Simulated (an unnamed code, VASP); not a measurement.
# Cross-check of InGaAs2 (In0.525Ga0.475As, zinc blende) between VASP and the unnamed code

Aim: how closely do two programs agree when they are given the same cell, functional and k mesh? The cell is invented: As first built, before any earlier steps moved the atoms or strained the cell (in the runner's words): 1x2x2 conventional cells of the InAs type (32 atoms: 8 Ga, 16 As, 8 In); In/Ga share their sites, the best of 600 random draws by like-pair counts in two shells; start lattice by linear mixing of the end members' cells; atoms moved at random by 0.02 A. It may not be a known or stable phase. Of the first pair: The structure shown is the start of the unnamed-code relaxation below; VASP solves that cell, so the two are compared at the walk's first step.

Calculated with the unnamed code; plane waves, with VASP 6.6.1 beside it; LDA.

## 1. The starting structure

The cell holds 32 atoms: 8 Ga, 16 As and 8 In. Its edges and angles: a = 5.854 Å, b = 11.709 Å, c = 11.709 Å, α = 90.0°, β = 90.0°, γ = 90.0°. It derives from InAs (InAs type, space group 216), repeated 1×2×2. As first built, before any earlier steps moved the atoms or strained the cell (in the runner's words): 1x2x2 conventional cells of the InAs type (32 atoms: 8 Ga, 16 As, 8 In); In/Ga share their sites, the best of 600 random draws by like-pair counts in two shells; start lattice by linear mixing of the end members' cells; atoms moved at random by 0.02 A.

## 2. The unnamed code: relaxation, LDA

The unnamed code runs on its default PAW (the set named soft_2) files.

The two programs are compared at the cell with which this relaxation starts, whose forces are those of its first step.

The input, input.yaml:

```yaml
crystal:
  lattice:
    - [5.85441, 0.0, 0.0]
    - [0.0, 11.70881, 0.0]
    - [0.0, 0.0, 11.70881]
  atoms:
    - { symbol: Ga, position: [0.4909, 0.00103, 0.24957] }
    - { symbol: Ga, position: [0.49486, 0.25119, 0.99992] }
    - { symbol: Ga, position: [0.01008, 0.99621, 0.49863] }
    - { symbol: Ga, position: [0.00017, 0.74935, 0.25111] }
    - { symbol: Ga, position: [0.00304, 0.50082, 0.50011] }
    - { symbol: Ga, position: [0.99763, 0.75031, 0.75153] }
    - { symbol: Ga, position: [0.50042, 0.49642, 0.75288] }
    - { symbol: Ga, position: [0.49831, 0.75151, 0.49915] }
    - { symbol: As, position: [0.25371, 0.12445, 0.37756] }
    - { symbol: As, position: [0.25448, 0.37391, 0.12002] }
    - { symbol: As, position: [0.7512, 0.12332, 0.12669] }
    - { symbol: As, position: [0.75131, 0.37437, 0.37339] }
    - { symbol: As, position: [0.24711, 0.12752, 0.87666] }
    - { symbol: As, position: [0.24928, 0.37556, 0.62658] }
    - { symbol: As, position: [0.74939, 0.12192, 0.62785] }
    - { symbol: As, position: [0.74892, 0.37396, 0.87506] }
    - { symbol: As, position: [0.24675, 0.62316, 0.37539] }
    - { symbol: As, position: [0.2476, 0.87575, 0.12571] }
    - { symbol: As, position: [0.7568, 0.62456, 0.12518] }
    - { symbol: As, position: [0.74819, 0.87706, 0.37586] }
    - { symbol: As, position: [0.25136, 0.62826, 0.87552] }
    - { symbol: As, position: [0.25099, 0.87279, 0.62205] }
    - { symbol: As, position: [0.74831, 0.6252, 0.62316] }
    - { symbol: As, position: [0.7468, 0.87633, 0.87406] }
    - { symbol: In, position: [0.99807, 0.99945, 0.99816] }
    - { symbol: In, position: [0.00302, 0.25248, 0.25182] }
    - { symbol: In, position: [0.00534, 0.24667, 0.75159] }
    - { symbol: In, position: [0.49963, 0.0024, 0.74894] }
    - { symbol: In, position: [0.50288, 0.2531, 0.50111] }
    - { symbol: In, position: [0.00059, 0.4998, 0.00098] }
    - { symbol: In, position: [0.49953, 0.4981, 0.25116] }
    - { symbol: In, position: [0.50589, 0.75078, 0.00195] }
kpoints:
  mp_grid: { grid: [3, 2, 2], shift: [0.0, 0.5, 0.5] }
hamiltonian:
  xc: lda
scf:
  occupations: { method: fermi_dirac, width: 0.01 }
output:
  forces: true
  stress: true
relax:
  f_tol: 0.02
  max_steps: 45
  cell: { stress_tol: 0.1 }
```

Command:

```
dft run input.yaml --threads 4 --pin off --max-ram 15360MiB --backend cpu --events-out ev --progress --plain --runs-dir out
```

Numbers of over 12 decimals in the logs are rounded to 6 here.

Output:

```text
The last accepted step is kept in <dir> (removed where the run ends without a failure and the disk answers)
Engine: dft, aarch64-unknown-linux-gnu
Pseudopotentials: kind: paw
Pseudopotential: Ga, paw, valence charge 13, recommended cutoff 420 eV (normal), Ga.paw
Pseudopotential: As, paw, valence charge 15, recommended cutoff 420 eV (normal), As.paw
Pseudopotential: In, paw, valence charge 13, recommended cutoff 420 eV (normal), In.paw
Functional definition: SPW92
  exchange = slater_x
  correlation = pw_c
Crystal: 32 atoms, lattice volume = 802.618 Å³
Basis set: ecut = 420 eV, 15715 PW (Γ)
Bands: 269, of which v1, the nominal top of the filled ones, is band 224 counted from 1 (223 counted from 0)
Symmetry: 1 space group operations
Space group: P1 (ITA 1), of the structure as read, at distance tolerance 9.3e-5 Å
k-points: 6 of 12 (time reversal used)
Non-local potential: Ga, projectors of the file, l = 0: 2, l = 1: 2, l = 2: 3, l = 3: 1
Non-local potential: As, projectors of the file, l = 0: 2, l = 1: 2, l = 2: 3, l = 3: 1
Non-local potential: In, projectors of the file, l = 0: 2, l = 1: 2, l = 2: 2, l = 3: 2
PAW form: soft (Blöchl's): semilocal exchange-correlation on the pseudo side does not see the compensation charge
PAW frozen core: Ga, regenerated for the run's functional, and the local potential with it (the file was generated under x = pbe(κ = 0.804, μ = 0.219515), c = pbe(β = 0.066725))
PAW frozen core: As, regenerated for the run's functional, and the local potential with it (the file was generated under x = pbe(κ = 0.804, μ = 0.219515), c = pbe(β = 0.066725))
PAW frozen core: In, regenerated for the run's functional, and the local potential with it (the file was generated under x = pbe(κ = 0.804, μ = 0.219515), c = pbe(β = 0.066725))
PAW one-centre angular grid: Ga, 590 points (default); XC on 64 Gauss nodes
PAW one-centre angular grid: As, 590 points (default); XC on 64 Gauss nodes
PAW one-centre angular grid: In, 590 points (default); XC on 64 Gauss nodes
Initial density: superposition of atomic densities (neutral atoms: chi_scale 0, normalization atom), corrected by the library's trained network
Initial wavefunctions: pseudopotential atomic-orbital guess
Functional: x = slater, c = lda
SCF iter   1: F=—  HF=-149698.434261 eV  |F-HF|=—  |Δ(HF+E_count)|=         —  Δρ=6.27e-3  dr2=2.21e-1  ethr=1.77e-3  ⟨swp⟩=6.0  Hψ=6079  notcnv=0
preconditioner: auto → Resta (q_TF=auto, 2.476 Å⁻¹)  ε∞=3.5  [insulator: Δε(μ)=0.917 eV  Ē_g=14.045 eV  σ=0.010 eV  W_gap=1.00  n_scr=224 (ndim 8)  ℏωp=22.2 eV  f_vac=0.096  D(μ)=0.00/eV (n_scr^D=0)  ε∞_Penn≈3.5]
SCF iter   2: F=—  HF=-149698.358732 eV  |F-HF|=—  |Δ(HF+E_count)|=   7.55e-2  Δρ=2.93e-3  dr2=4.68e-2  ethr=4.93e-5  ⟨swp⟩=2.0  Hψ=2514  notcnv=0  defer=229
SCF iter   3: F=—  HF=-149698.348996 eV  |F-HF|=—  |Δ(HF+E_count)|=   9.74e-3  Δρ=6.65e-4  dr2=3.16e-3  ethr=1.04e-5  ⟨swp⟩=2.0  Hψ=1714  notcnv=0  defer=229
SCF iter   4: F=—  HF=-149698.348948 eV  |F-HF|=—  |Δ(HF+E_count)|=   4.76e-5  Δρ=1.86e-4  dr2=3.50e-4  ethr=7.05e-7  ⟨swp⟩=2.0  Hψ=2647  notcnv=0  defer=229
SCF iter   5: F=—  HF=-149698.348918 eV  |F-HF|=—  |Δ(HF+E_count)|=   3.00e-5  Δρ=8.44e-5  dr2=6.33e-5  ethr=7.81e-8  ⟨swp⟩=2.0  Hψ=2729  notcnv=0  defer=229
SCF iter   6: F=—  HF=-149698.348670 eV  |F-HF|=—  |Δ(HF+E_count)|=   2.48e-4  Δρ=2.78e-5  dr2=8.33e-6  ethr=1.41e-8  ⟨swp⟩=2.0  Hψ=2249  notcnv=0  defer=229
SCF iter   7: F=—  HF=-149698.348671 eV  |F-HF|=—  |Δ(HF+E_count)|=   1.51e-7  Δρ=9.64e-6  dr2=7.42e-7  ethr=1.86e-9  ⟨swp⟩=2.0  Hψ=2639  notcnv=0  defer=229
SCF iter   8: F=-149698.348671 eV  HF=-149698.348671 eV  |F-HF|=3.32e-8  |Δ(HF+E_count)|=   2.04e-7  Δρ=2.01e-6  dr2=5.88e-8  ethr=2.23e-11  ⟨swp⟩=4.0  Hψ=5496  notcnv=0
SCF 1 converged in 8 iterations: F = -149698.348671 eV  dr2 = 5.88e-8
  greatest PAW one-centre occupation: 0.999 electrons in one spin orbital (limit 2), on the As atom at site 11 (counted from 0), in its partial waves of l = 2
relax step   1: F+E_penalty+E_count = -149698.34867076 eV  Δ(F+E_penalty+E_count) = +0.000e0 eV  max|allowed force component| = 1.398e0 eV/Å  Δτ_max = 0.0000 Å  P = -0.434 GPa  Ω = 802.618 Å³  (8 SCF iters, dr2 threshold 1.00e-7 eV, accepted)
[...]
relax step   2: F+E_penalty+E_count = -149699.85030900 eV  Δ(F+E_penalty+E_count) = -1.502e0 eV  max|allowed force component| = 1.427e-1 eV/Å  Δτ_max = 0.1993 Å  P = -0.810 GPa  Ω = 795.499 Å³  energy of the carried Pulay correction = +1.253e-3 eV  (7 SCF iters, dr2 threshold 3.20e-6 eV, accepted)
[...]
relax step   3: F+E_penalty+E_count = -149699.89461830 eV  Δ(F+E_penalty+E_count) = -4.431e-2 eV  max|allowed force component| = 3.525e-2 eV/Å  Δτ_max = 0.0392 Å  P = -0.001 GPa  Ω = 785.527 Å³  energy of the carried Pulay correction = +3.027e-3 eV  (6 SCF iters, dr2 threshold 1.86e-6 eV, accepted)
[...]
relax step   4: F+E_penalty+E_count = -149699.89628193 eV  Δ(F+E_penalty+E_count) = -1.664e-3 eV  max|allowed force component| = 3.476e-3 eV/Å  Δτ_max = 0.0085 Å  P = +0.007 GPa  Ω = 785.411 Å³  energy of the carried Pulay correction = +3.048e-3 eV  (6 SCF iters, dr2 threshold 7.77e-8 eV, accepted)
[...]
relax step   5: F+E_penalty+E_count = -149699.89324610 eV  Δ(F+E_penalty+E_count) = +3.036e-3 eV  max|allowed force component| = 3.483e-3 eV/Å  Δτ_max = 0.0000 Å  P = +0.007 GPa  Ω = 785.411 Å³  stress off target by 2.01e-2 GPa  SCF on the basis re-selected at this cell (its energy is not comparable with the rows above)  (5 SCF iters)
basis re-selected at this cell: Δ(F+E_penalty+E_count) = +3.036e-3 eV, ΔP = -0.001 GPa vs the last step (what re-selecting the basis moved, of the pressure what is left beyond the Pulay correction that the steps carried, after the strain that the cell walked since its last selection, with what the two solves' SCF thresholds leave and, on support functions, any second-order correction that the steps lacked; it is no m [...]
SCF converged after 5 iterations
Free energy (F): -149699.893246 eV
Harris-Foulkes:  -149699.893246 eV  (|F-HF|=2.62e-10)
Internal energy: -149699.893246 eV  (E = F + TS)
E sigma→0 (E₀):  -149699.893246 eV
Fermi energy:    8.482697 eV
--- Per-component energies (eV) ---
  E_band       = -5053.438508
  E_kinetic    = 4555.664218
  E_local      = -57747.123310  (includes V_loc(G=0)·N_el)
  E_nonlocal   = -4268.348017
  E_hartree    = 28541.785111
  E_xc         = -3527.060556
  E_vxc        = -2557.657799  (∫ρ·V_xc dr)
  E_paw        = -75492.393669  (= ΣΔE_a)
  E_vpaw       = -2119.545948  (= ΣTr[D̂ρ^β])
  E_aug_tail   = -0.000712  (compensation charges beyond the density's cutoff)
  E_ewald      = -41811.724122
  E_core_change = 49.307811  (= ΣΔE_core)
  E_smearing   = -0.000000  (= −TS)
  E_closure    = 0.000000  (closes the sum)
  Σ components = -149699.893246   (vs F -149699.893246, Δ=0.00e0)
--- Forces (eV/Å), atoms counted from 1 ---
  atom   1  Ga     0.00205745    -0.00326573     0.00215631
  atom   2  Ga    -0.00095005    -0.00043649     0.00003298
  atom   3  Ga    -0.00082986    -0.00195403     0.00076109
  atom   4  Ga    -0.00234599    -0.00105770     0.00085846
  atom   5  Ga    -0.00319606     0.00102378    -0.00176802
  atom   6  Ga    -0.00289944     0.00116909    -0.00272387
  atom   7  Ga     0.00029744     0.00302113    -0.00346854
  atom   8  Ga    -0.00009537    -0.00033137    -0.00037433
  atom   9  As    -0.00003344    -0.00148595     0.00089052
  atom  10  As     0.00148716     0.00212231     0.00152944
  atom  11  As     0.00137917     0.00114298    -0.00036157
  atom  12  As     0.00336944    -0.00176339     0.00100109
  atom  13  As     0.00060677    -0.00084922    -0.00150100
  atom  14  As     0.00257335     0.00069383    -0.00199297
  atom  15  As     0.00309303     0.00264959     0.00193869
  atom  16  As     0.00137169    -0.00033115     0.00176931
  atom  17  As    -0.00072548    -0.00017792    -0.00104458
  atom  18  As     0.00222480    -0.00166962     0.00126416
  atom  19  As     0.00221785     0.00065843    -0.00237805
  atom  20  As     0.00028429    -0.00002924     0.00214294
  atom  21  As     0.00056000    -0.00084556    -0.00098735
  atom  22  As     0.00021862     0.00178768     0.00083771
  atom  23  As     0.00044788     0.00064402    -0.00039652
  atom  24  As     0.00262702    -0.00034618     0.00348340
  atom  25  In    -0.00214978     0.00089992    -0.00194578
  atom  26  In    -0.00310248     0.00251537     0.00008316
  atom  27  In    -0.00315946    -0.00202656    -0.00038138
  atom  28  In    -0.00059664    -0.00114460    -0.00043670
  atom  29  In    -0.00091914    -0.00132132    -0.00162947
  atom  30  In    -0.00303360     0.00023687     0.00217464
  atom  31  In    -0.00041995     0.00069149     0.00050500
  atom  32  In    -0.00034529    -0.00022041    -0.00003927
  max |Σ_I F_I| component: 1.40e-5 eV/Å
--- Stress (GPa, compression-positive) ---
        0.004757      -0.000376       0.000166
       -0.000376       0.007433       0.012627
        0.000166       0.012627       0.007576
  P = ⅓ Tr σ = 0.0066 GPa (0.066 kbar)
--- Relaxed structure (4 steps of the walk, 4 accepted, 1 SCFs on fresh bases) ---
  F+E_penalty+E_count = -149699.89324610 eV   max|allowed force component| = 3.483e-3 eV/Å   (the final SCF, on the basis selected at the relaxed cell)
  cell:  # Å, volume = 785.4111 Å³
    - [5.811128, -3.8106160749540494e-5, -3.4550713071652086e-5]
    - [-7.621225640941225e-5, 11.625683, 0.0090057]
    - [-6.910136712674559e-5, 0.0090057, 11.625680]
  atoms:
    - { symbol: Ga, position: [0.498254, -0.00446613, 0.254726] }
    - { symbol: Ga, position: [0.498555, 0.249940, 1.000295] }
    - { symbol: Ga, position: [0.000340929, 0.990944, 0.496212] }
    - { symbol: Ga, position: [0.000443733, 0.753922, 0.259290] }
    - { symbol: Ga, position: [0.000422642, 0.508920, 0.504331] }
    - { symbol: Ga, position: [1.000465, 0.745874, 0.741332] }
    - { symbol: Ga, position: [0.498389, 0.504378, 0.745903] }
    - { symbol: Ga, position: [0.498606, 0.749947, 0.500299] }
    - { symbol: As, position: [0.250469, 0.110521, 0.377259] }
    - { symbol: As, position: [0.262357, 0.370218, 0.120611] }
    - { symbol: As, position: [0.719053, 0.123181, 0.127005] }
    - { symbol: As, position: [0.770417, 0.382897, 0.383164] }
    - { symbol: As, position: [0.262460, 0.129570, 0.879993] }
    - { symbol: As, position: [0.250287, 0.389419, 0.623474] }
    - { symbol: As, position: [0.770355, 0.116976, 0.617337] }
    - { symbol: As, position: [0.719102, 0.376631, 0.873543] }
    - { symbol: As, position: [0.238890, 0.632576, 0.382972] }
    - { symbol: As, position: [0.250301, 0.873047, 0.139757] }
    - { symbol: As, position: [0.770441, 0.632800, 0.133242] }
    - { symbol: As, position: [0.744875, 0.873418, 0.376736] }
    - { symbol: As, position: [0.250494, 0.626881, 0.860884] }
    - { symbol: As, position: [0.238738, 0.867250, 0.617596] }
    - { symbol: As, position: [0.744923, 0.626432, 0.623799] }
    - { symbol: As, position: [0.770337, 0.867037, 0.867266] }
    - { symbol: In, position: [0.999855, 0.999520, 1.004907] }
    - { symbol: In, position: [-6.0728208426828583e-5, 0.245225, 0.250677] }
    - { symbol: In, position: [-4.8784076430836946e-5, 0.254502, 0.749939] }
    - { symbol: In, position: [0.500930, -0.00423208, 0.746051] }
    - { symbol: In, position: [0.500931, 0.250051, 0.500360] }
    - { symbol: In, position: [-1.1672943392999942e-5, 0.500289, -0.00439214] }
    - { symbol: In, position: [0.500972, 0.504084, 0.254436] }
    - { symbol: In, position: [0.501016, 0.749990, 0.000345041] }
```

The job ended after 4.3 min (4 threads of Arm Neoverse V1, shared host; peak memory 4 GiB).

The column dr2 measures how far the density is from self-consistency, as an energy; F and HF (Harris–Foulkes) agree once it is small.

(Part 1 of 2 ends here.)

[Lines on the potential files, build, host, timing and source positions are cut from VASP's logs without a mark.]

[Logs are printed without paths, hosts, clocks, repeated set-up lines and the standing remarks that a program may print on its own settings, such as how far it seeks lower states.]

[Hosts, paths, dates, database ids (printed as entryN), source tags and the programs' standing remarks are cut or masked in the printed files.]

[VASP runs that did not converge can be left out without a line of their own.]
